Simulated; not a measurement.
Set up this calculation, as the native input.

* Task: single point
* Functional: LDA
* Potentials or basis: built-in PAW
* Cutoff: 420 eV (not typed: the program's choice for these potentials)
* k mesh: 7 × 7 × 4
* Occupations: gaussian, width 0.05 eV
* Spin: no spin polarisation

InP:

```xyz
4
Lattice="4.1681 0.0000 0.0000 -2.0841 3.6097 0.0000 0.0000 0.0000 6.8400" Properties=species:S:1:pos:R:3 pbc="T T T"
In    0.0000    2.4065    0.0013
In    2.0841    1.2032    3.4213
P     0.0000    2.4065    2.5637
P     2.0841    1.2032    5.9837
```

Measurements of this composition are mostly on another form, of space group No. 216.

These files were run (other wordings do the same):

input.yaml

```yaml
crystal:
  lattice:
    - [4.1681106533, 0.0, 0.0]
    - [-2.0840553266, 3.6096897115, 0.0]
    - [0.0, 0.0, 6.83999007]
  atoms:
    - { symbol: In, position: [0.3333333333, 0.6666666667, 0.00019625] }
    - { symbol: In, position: [0.6666666667, 0.3333333333, 0.50019625] }
    - { symbol: P, position: [0.3333333333, 0.6666666667, 0.37480475] }
    - { symbol: P, position: [0.6666666667, 0.3333333333, 0.87480475] }
hamiltonian:
  xc: lda
  pseudopotentials: { kind: paw }
kpoints:
  mp_grid: { grid: [7, 7, 4] }
scf:
  occupations: { method: gaussian, width: 0.05 }
output:
  forces: true
  stress: true
  eigenvalues: true
```

Potentials or basis: built-in PAW.

Run with:

```bash
$ dft run input.yaml --threads 2 --pin off --max-ram 5632MiB --backend cpu --events-out ev --progress --plain --runs-dir out
```

Results of the run:

The pressure is -2.6 GPa and the largest force is 0.005 eV/Å. The band gap on the k mesh is 0.42 eV, direct.

Caveat: odd divisions of the mesh miss points on the zone boundary, where band edges often lie, so the gap on the mesh can be too wide; spin-orbit coupling is left out, which moves the levels of the heavy elements; the PAW data sets come from PBE, with cores solved anew for the run's functional, which leaves a small shift of forces and pressure.

Run time: 5.3 s on 2 threads of AMD EPYC (Zen 3) (shared host), peak memory 0.37 GiB.
